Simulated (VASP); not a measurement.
Crystal: GaSe.

```
Se Ga
1.0
     3.74200    0.00000    0.00000
    -1.87100    3.24067    0.00000
     0.00000    0.00000   15.91900
Se Ga
4 4
Direct
  0.66667 0.33333 0.40000
  0.33333 0.66667 0.90000
  0.66667 0.33333 0.10000
  0.33333 0.66667 0.60000
  0.66667 0.33333 0.82300
  0.33333 0.66667 0.32300
  0.66667 0.33333 0.67700
  0.33333 0.66667 0.17700
```

Base run:

```yaml
Program: VASP 6.6.1
Functional: BLYP
Potentials_or_basis: VASP PAW PBE potentials, release 64 (Se, Ga_d)
Cutoff: 520 eV
k_mesh: 6 × 6 × 2
Occupations: fermi-dirac, width 0.05 eV
Spin: no spin polarisation
```

Its results: band gap on the k mesh 1.17 eV, direct; pressure 6.6 GPa; largest force 1.212 eV/Å.

**Question.** After a change of settings the same cell gave: band gap on the k mesh 1.10 eV, direct; pressure 0.2 GPa; largest force 1.216 eV/Å. Which change was it?
A. functional from BLYP to revPBE
B. functional from BLYP to PBEsol
C. functional from BLYP to RPBE
D. functional from BLYP to PBE

**Answer.** B.

PBEsol binds more tightly than BLYP, so the same cell stands under less pressure.

Caveats: the PAW data sets were made with another functional, which shifts forces and pressure a little; this functional lacks dispersion, which binds the layers, so the pressure and a relaxed spacing across them are unreliable.

Wall-clock times with 8 atoms in the input: RPBE band structure, 11 min; PBE band structure, 12 min; PBEsol band structure, 12 min; BLYP band structure, 13 min; revPBE band structure, 13 min. They ran on one MPI rank of AMD EPYC 9R45 (Zen 5). Launch command: `mpirun -np 1 vasp_std > vasp.out`. Each time covers all that its run computed. The hosts were shared with other jobs.
